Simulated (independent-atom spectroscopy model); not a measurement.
Simulated microprobe data: single-scattering Monte Carlo (8000 tracks, Dirac elastic cross sections, Joy-Luo stopping), k-ratios against notional pure-element standards, absorption on the way out, no fluorescence or Coster-Kronig feeding. H to Be give no line.

Q: At 10 keV and take-off angle 52.5° a compound of density 6.81 g/cm³ gives the k-ratios Nd Lα 0.635, Ga Lα 0.236. It holds only these elements. What is its simplest formula?

A: The composition follows by iterating the matrix correction: NdGa, with mass fractions Nd 67.4 %, Ga 32.6 %. The matrix corrections, mass fraction over k-ratio, are Nd 1.06, Ga 1.38; the escaping fractions of the generated X-rays are Nd 0.98, Ga 0.57.

Run: 0.51 s of CPU time on 1 thread of Intel(R) Xeon(R) Processor @ 2.60GHz (shared host), peak memory 0.87 GiB. The time includes the standards where they had not yet been cached.
